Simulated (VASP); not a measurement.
Crystal: InTe.

```
CELL_PARAMETERS angstrom
0.00000 3.08000 3.08000
3.08000 0.00000 3.08000
3.08000 3.08000 0.00000
ATOMIC_POSITIONS crystal
Te 0.50000 0.50000 0.50000
In 0.00000 0.00000 0.00000
```

* Program: VASP 6.6.1
* Task: relaxation of cell and atoms
* Functional: vdW-DF2
* Potentials or basis: VASP PAW PBE potentials, release 64 (Te, In_d)
* Cutoff: 600 eV
* k mesh: 8 × 8 × 8
* Occupations: fermi-dirac, width 0.05 eV
* Spin: no spin polarisation

At the start: pressure 9.0 GPa; volume 29.22 Å³/atom.

Task: How do energy, volume and symmetry change on relaxing?

Result: Over 4 steps the energy falls by 149.1 meV/atom and the volume is 35.75 Å³/atom (+22.3 %); space group Fm-3m (No. 225, to 0.05 Å).

The path:
| step | energy change (eV) | largest force (eV/Å) | pressure (GPa) | volume (Å³) |
| --- | --- | --- | --- | --- |
| 1 | 0.0000 | 0.0000 | 9.02 | 58.44 |
| 2 | -0.2928 | 0.0000 | -0.71 | 73.47 |
| 3 | -0.2982 | 0.0000 | 0.09 | 71.22 |
| 4 | -0.2981 | 0.0000 | -0.01 | 71.50 |

Final structure:
```cif
data_structure
_symmetry_space_group_name_H-M 'P 1'
_symmetry_Int_Tables_number 1
_cell_length_a 4.6587
_cell_length_b 4.6587
_cell_length_c 4.6587
_cell_angle_alpha 60.000
_cell_angle_beta 60.000
_cell_angle_gamma 60.000
_cell_volume 71.50
loop_
_atom_site_label
_atom_site_type_symbol
_atom_site_fract_x
_atom_site_fract_y
_atom_site_fract_z
_atom_site_occupancy
Te1 Te 0.50000 0.50000 0.50000 1
In1 In 0.00000 0.00000 0.00000 1
```

Caveat: the volume moved by over 15 % at a fixed basis, so the end points are rough; the PAW data sets were made with another functional, which shifts forces and pressure a little; the volume moved by +22 % from the deposited cell, more than functionals usually miss.

The vdW-DF2 cell relaxation behind this (2 atoms in its input) took 3.6 min of wall time on one MPI rank of AMD EPYC 9R45 (Zen 5). Launch command: `mpirun -np 1 vasp_std > vasp.out`. The host was shared, so the time is rough.
